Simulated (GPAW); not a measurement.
# PbO (Litharge) (P4/nmm) in GPAW: further runs, part 2 of 2

GPAW 26.7.0. The steps go on from the part before.

### 5 Dielectric tensor, PBE

Contents of run.py:

```python
import numpy as np
from ase import Atoms
from ase.dft.bandgap import bandgap
from ase.io import write
from gpaw import GPAW, PW
from gpaw.response.df import DielectricFunction

atoms = Atoms(['Pb', 'Pb', 'O', 'O'],
              cell=[[3.99, 0.0, 0.0],
                    [0.0, 3.99, 0.0],
                    [0.0, 0.0, 5.01]],
              scaled_positions=[[0.5, 0.0, 0.76],
                                [0.0, 0.5, 0.24],
                                [0.5, 0.5, 0.0],
                                [0.0, 0.0, 0.0]],
              pbc=True)

calc = GPAW(mode=PW(650),
            xc='PBE',
            kpts={'size': (5, 5, 4), 'gamma': True},
            occupations={'name': 'fermi-dirac', 'width': 0.001},
            nbands=33,
            convergence={'density': 1e-06},
            maxiter=150,
            txt='gpaw.txt')
atoms.calc = calc
energy = atoms.get_potential_energy()
calc.write('gs.gpw')
write('result.traj', atoms)
print(f'Energy: {energy:.6f} eV')
print('Fermi level:', round(calc.get_fermi_level(), 4), 'eV')
print(f'Gap: {bandgap(calc)[0]:.4f} eV, direct: {bandgap(calc, direct=True)[0]:.4f} eV')

for size in [(6, 6, 5)]:
    name = 'x'.join(str(n) for n in size)
    dense = calc.fixed_density(kpts={'size': size, 'gamma': True},
                               nbands=66, convergence={'bands': 60, 'eigenstates': 1e-7},
                               update_fermi_level=True, txt=f'dense-{name}.txt')
    dense.write(f'{name}.gpw', mode='all')
    df = DielectricFunction(f'{name}.gpw', frequencies=np.array([0.0]), hilbert=False, eta=0.001,
                            ecut=80, nbands=60, intraband=False, txt=f'df-{name}.txt')
    for xc in ['RPA']:
        for direction in ['x', 'y', 'z', [0, 1, 1], [1, 0, 1], [1, 1, 0]]:
            e0, e = df.get_macroscopic_dielectric_constant(xc=xc, direction=direction)
            print(f'{name} {xc} {direction}: {e0:.4f} without, {e:.4f} with local fields')
```

Potentials or basis: GPAW PAW data sets (gpaw-data 1.2.1), pw.

Run with:

```
$ OMP_NUM_THREADS=1 python run.py
```

gpaw.txt:

```text
__  _  _
 | _ |_)|_||  |
 |__||  | ||/\| - 26.7.0

Input parameters:
  mode=PW(ecut=650.0),
  convergence={'density': 1e-06},
  kpts=MonkhorstPack(size=(5, 5, 4), gamma=True),
  maxiter=150,
  nbands=33,
  occupations=Occupations(name='fermi-dirac', width=0.001),
  xc=XC(name='PBE')

Diagonalizing LCAO Hamiltonian
Converting LCAO to pw mode
   .---------.
  /|         |
 * |         |
 | |  Pb     |
 | |         |
 | |         |
 |Pb---------.
 |/    O    /
 O---------*

Atoms  # Å, Bohr magnetons
|   | symbol |        x |        y |        z |    initial magnetic moments |
[... 158 lines left out ...]
|iter     | |      energy | eigst |  dens |
|---------|-|-------------|-------|-------|
|iter:   1| |  -26.452795 | +0.06 |       |
|iter:   2| |  -25.064742 | -1.25 | -0.97 |
|iter:   3| |  -22.383646 | -0.66 | -1.03 |
|iter:   4| |  -22.352536 | -2.64 | -1.51 |
|iter:   5| |  -22.350439 | -2.61 | -1.72 |
|iter:   6| |  -22.350530c| -3.63 | -2.52 |
|iter:   7| |  -22.350736c| -4.81 | -2.98 |
|iter:   8| |  -22.350727c| -5.44 | -3.57 |
|iter:   9| |  -22.350723c| -6.31 | -4.00 |
|iter:  10| |  -22.350723c| -7.43c| -4.40 |
|iter:  11| |  -22.350723c| -7.50c| -4.68 |
|iter:  12| |  -22.350723c| -8.01c| -5.34 |
|iter:  13| |  -22.350723c| -8.53c| -6.22c|

Converged in 13 steps
Energy contributions relative to reference atoms: (reference = -1138630.631331)

Energy contributions:
  Kinetic:          43.277141
  Coulomb:         -42.190835
  Zero:              0.113490
  External:          0.000000
  Xc:              -23.550519
  Entropy:          -0.000000
  Spinorbit:         0.000000
  ----------------------------
  Free energy:     -22.350723
  Extrapolated:    -22.350723

dipole moment: (-27.949544, -27.949544, -28.181813)  # |e|*Ang

Fermi level: 5.787
Eigenvalues  # (at kpt = [0.000, 0.000, 0.000])
| band index |      eig [eV] | occ [0-2] |
|------------|---------------|-----------|
|          0 |       -12.644 |     2.000 |
|        ... |               |           |
|         12 |        -1.460 |     2.000 |
|         13 |        -1.070 |     2.000 |
|         14 |         1.417 |     2.000 |
|         15 |         1.417 |     2.000 |
|         16 |         3.936 |     2.000 |
|         17 |         4.010 |     2.000 |
[... 8 lines left out ...]
|         26 |        13.083 |     0.000 |
|         27 |        13.668 |     0.000 |
|        ... |               |           |
|         32 |        21.727 |     0.000 |

Gap: 1.591 eV
Transition (v -> c):
  (s=0, k=0, n=19, [0.00, 0.00, 0.00]) -> (s=0, k=15, n=20, [0.40, 0.40, 0.00])
Direct/indirect transitions are different
Direct gap: 2.394 eV
Transition at: (s=0, k=0, n=19, [0.00, 0.00, 0.00])
# Writing to gs.gpw (mode='')
```

stdout:

```text
Energy: -22.350723 eV
Fermi level: 5.7865 eV
Gap: 1.5909 eV, direct: 2.3935 eV
6x6x5 RPA x: 7.1658 without, 6.4695 with local fields
6x6x5 RPA y: 7.1658 without, 6.4695 with local fields
6x6x5 RPA z: 6.5213 without, 5.9035 with local fields
6x6x5 RPA [0, 1, 1]: 6.8435 without, 6.1865 with local fields
6x6x5 RPA [1, 0, 1]: 6.8435 without, 6.1865 with local fields
6x6x5 RPA [1, 1, 0]: 7.1658 without, 6.4695 with local fields
```

df-6x6x5.txt:

```text
FrequencyGridDescriptor(from 0.000 to 0.000 eV, 1 points)
FrequencyGridDescriptor(from 0.000 to 0.000 eV, 1 points)

Calculating chi0 body with:
    Ground state adapter containing:
    Number of spins: 1
    Number of kpoints: 180
    Number of irreducible kpoints: 30
    Number of completely occupied states: 20
    Number of partially occupied states: 20

    Linear response parametrization:
    q_c: [0.0, 0.0, 0.0]
    Number of frequency points: 1
    Planewave cutoff: 80.0
    Number of bands: 60
    Number of planewaves: 127
    Broadening (eta): 0.001

Integrating chi0 body.

Symmetries of q_c:
    Direct symmetries (Uq -> q): 8
    Indirect symmetries (TUq -> q): 8
In total 16 allowed symmetries.

Integral kind: response function

Calculating chi0 optical extensions with:
    Ground state adapter containing:
    Number of spins: 1
    Number of kpoints: 180
    Number of irreducible kpoints: 30
    Number of completely occupied states: 20
    Number of partially occupied states: 20

    Linear response parametrization:
    Number of frequency points: 1
    Planewave cutoff: 80.0
    Number of bands: 60
    Number of planewaves: 127
    Broadening (eta): 0.001
Integrating chi0 head and wings.

Symmetries of q_c:
    Direct symmetries (Uq -> q): 8
    Indirect symmetries (TUq -> q): 8
In total 16 allowed symmetries.

Integral kind: response function wings

Finished calculating chi0
```

Hardware: 1 thread of Intel Xeon 6975P-C (Granite Rapids), shared host.

Results:

- Free energy: -22.3507 eV
- Band gap on the k mesh: 1.59 eV, indirect (least direct gap 2.39 eV)
- Electronic dielectric tensor (diagonal): 6.47, 6.47, 5.90

Electronic dielectric tensor:
```
6.47 0.00 0.00
0.00 6.47 0.00
0.00 0.00 5.90
```

Caveat: the long-wavelength limit can be off by a per cent or two; spin-orbit coupling is left out, which as a rule narrows the gap of such compounds by several tenths of an eV; an odd mesh through Γ misses points on the zone boundary, where band edges often lie.

### 6 Summary

```csv
task,level,potentials or basis,spin,cell,k mesh,cutoff (eV),smearing,band path,band points,spin axis theta (degrees),spin axis phi (degrees),soc after scf,gap on the mesh (eV),pressure (GPa),largest force (eV/Å)
band structure,PBEsol,"PAW data sets generated in the run's folder for this functional, pw",off,"P4/nmm, 19.94 Å³/atom",7 × 7 × 6,800,fermi-dirac 0.05 eV,"GXMGZRAZ,XR,MA",80,-,-,-,1.34,-1.6,0.40
band structure,PBEsol,"PAW data sets generated in the run's folder for this functional, pw","SOC, no magnetisation","P4/nmm, 19.94 Å³/atom",7 × 7 × 6,800,fermi-dirac 0.05 eV,"GXMGZRAZ,XR,MA",80,54.7,45,second variation,1.23,-1.6,0.40
dielectric tensor,PBE,"GPAW PAW data sets (gpaw-data 1.2.1), pw",off,"P4/nmm, 19.54 Å³/atom",5 × 5 × 4,650,fermi-dirac 0.001 eV,-,-,-,-,-,1.56,-,-
dielectric tensor,PBE,"GPAW PAW data sets (gpaw-data 1.2.1), pw",off,"P4/nmm, 19.94 Å³/atom",5 × 5 × 4,650,fermi-dirac 0.001 eV,-,-,-,-,-,1.59,-,-
```

Caveats: spin-orbit coupling is left out, which as a rule narrows the gap of such compounds by several tenths of an eV (some runs); the mesh misses the band edges, which the band path finds closer together (some runs); the long-wavelength limit can be off by a per cent or two (some runs); an odd mesh through Γ misses points on the zone boundary, where band edges often lie (some runs); spin-orbit coupling was added after a scalar SCF, so levels and gaps hold it while energy, forces, pressure and moments don't (some runs); this program's spin-orbit splittings come out too wide for heavy elements (some runs).

Absolute energies hang on the potentials; compare differences alone.
